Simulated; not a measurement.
The system is AgPd.

```
CELL_PARAMETERS angstrom
1.41194 0.81519 4.63436
-1.41194 0.81519 4.63436
0.00000 -1.63037 4.63436
ATOMIC_POSITIONS crystal
Ag 0.00000 0.00000 0.00000
Pd 0.50000 0.50000 0.50000
```

The cell comes from a database or a generator and needn't be the stable form of this composition.

```yaml
Program: an electronic-structure code
Task: single point
Functional: PBE
Potentials_or_basis: all-electron LAPW, scalar-relativistic
Cutoff: 253 eV (chosen from the basis error)
Basis_error_allowed: 0.001 eV/atom
k_mesh: 11 × 11 × 11
Occupations: fermi-dirac, width 0.05 eV
Spin: no spin polarisation
```

On this cell: pressure 3.4 GPa; largest force under 0.003 eV/Å; band gap on the k mesh none (metal or under the smearing width).

The same run follows on a disturbed copy (atoms moved at random, drawn with an rms of 0.05 Å):

```
Ag Pd
1.0
     1.41194    0.81519    4.63436
    -1.41194    0.81519    4.63436
     0.00000   -1.63037    4.63436
Ag Pd
1 1
Direct
  0.00130 0.99535 0.00150
  0.49354 0.53269 0.46623
```

**Question.** What changes?

**Answer.** The energy (extrapolated to zero smearing) moves by +5.5 meV/atom; pressure 3.6 GPa; largest force 0.271 eV/Å; band gap on the k mesh none (metal or under the smearing width).

Forces on the atoms (eV/Å):
```
Ag  -0.099  0.124 -0.219
Pd   0.099 -0.124  0.219
```

Stress tensor (GPa, compression positive):
```
 3.55 -0.04  0.32
-0.04  3.37 -0.07
 0.32 -0.07  3.77
```

Cost: of two timed runs behind this (PBE single point; inputs of 2 atoms), the shorter took 2.3 min of wall time and the longer 12 min, on one thread of Intel Xeon at 2.5 GHz (Skylake/Cascade Lake). Launch command: `dft run input.yaml --threads 1 --pin off --max-ram 3072MiB --backend cpu --events-out ev --progress --plain --runs-dir out`. The hosts were shared, and the program was a development build.
